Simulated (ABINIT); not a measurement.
Runs of ABINIT 10.8.3 (patched build) on BaO. The structure is cubic, space group Fm-3m (No. 225). Conventional cell: a = 5.500 Å, b = 5.500 Å, c = 5.500 Å, α = 90.00°, β = 90.00°, γ = 90.00°. Ba (site symmetry m-3m) is surrounded by 6 O at 2.75 Å. Around O (site symmetry m-3m) lie 6 Ba at 2.75 Å. 

| level | gap on the mesh (eV) | pressure (GPa) |
| --- | --- | --- |
| revPBE | 2.01 | 6.1 |
| AM05 | 1.90 | 1.7 |
| PW91 | 1.93 | 3.8 |
| RPBE | (a) | 6.8 |
| BLYP | 2.06 | 7.4 |
| WC | 1.82 | 0.7 |
| LDA | (b) | -1.6 |
| PBEsol | 1.81 | (c) |

Alike in all rows: task single point; potentials or basis JTH PAW PBE v2.0; no spin polarisation; cell as given; k mesh 8 × 8 × 8; cutoff (eV) 762; smearing fermi-dirac 0.05 eV.

**Question.** Fill in the values left out.

**Answer.** (a) 2.04; (b) 1.78; (c) 0.8.

Caveats: this set's barium file shifts pressures by 1.5 GPa and gaps by 0.1 eV against other sets; the PAW data sets were made with another functional, which shifts forces and pressure a little; spin-orbit coupling is left out, which moves the levels of the heavy elements.

A k mesh can miss the band edges, and the runs leave out spin-orbit coupling on Ba.

Runs at the PBE level aren't shown here.

Timing: 8 timed runs behind this (inputs of 2 atoms) needed 19 to 43 s of wall time each (median 33 s), on one thread of Intel Xeon Platinum 8488C (Sapphire Rapids). Of these: LDA single point, 19 s; revPBE single point, 29 s; AM05 single point, 36 s; PBEsol single point, 43 s. The times give a sense of scale, and aren't a controlled comparison. The hosts were shared with other jobs.
